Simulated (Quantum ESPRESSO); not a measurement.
# HgS under changes of volume

One of the cells (25.047 Å³/atom); the others are scaled copies at fixed shape and fractional positions:

```xyz
2
Lattice="0.0000 2.9259 2.9259 2.9259 0.0000 2.9259 2.9259 2.9259 0.0000" Properties=species:S:1:pos:R:3 pbc="T T T"
Hg    0.0000    0.0000    0.0000
S     4.3888    4.3888    4.3888
```

Measurements of this composition are mostly on another form, of space group No. 152.

* Program: Quantum ESPRESSO 7.5
* Functional: SOGGA
* Potentials or basis: PseudoDojo 0.4.1 SR PBE standard
* Cutoff: 898 eV
* Density cutoff: 3592 eV
* k mesh: 8 × 8 × 8
* Occupations: fermi-dirac, width 0.05 eV
* Spin: no spin polarisation

```csv
volume (Å³/atom),energy over the lowest point (meV/atom),pressure (GPa)
23.544,?,?
24.045,7.91,2.7
24.546,1.77,1.2
25.047,0.00,-0.1
25.548,2.12,-1.3
26.049,7.68,-2.3
26.550,16.31,-3.2
```

What does the run at 23.544 Å³/atom give?

Energy over the lowest point 18.98 meV/atom; pressure 4.4 GPa.

Worked out: A Birch-Murnaghan fit of order 3 (a polynomial in V^(-2/3)) to the other rows has its minimum at 25.01 Å³/atom with B0 = V·E''(V) = 62 GPa and B' = 4.9. It gives 18.98 meV/atom at 23.544 Å³/atom, against the run's 18.98, and -dE/dV = 4.4 GPa, against 4.4.

Energies are extrapolated to zero smearing.

Caveats: the potentials were made for another functional, which shifts forces and pressure; SOGGA exchange is joined with the correlation of PBE here.

Run times: 7 timed runs behind this (SOGGA single point; inputs of 2 atoms) took 19 to 36 s of wall time each (median 31 s), on one thread of AMD EPYC 7B13 (Zen 3). Launch command: `OMP_NUM_THREADS=1 pw.x -in pw.in > pw.out`. The hosts were shared, so the times are rough.
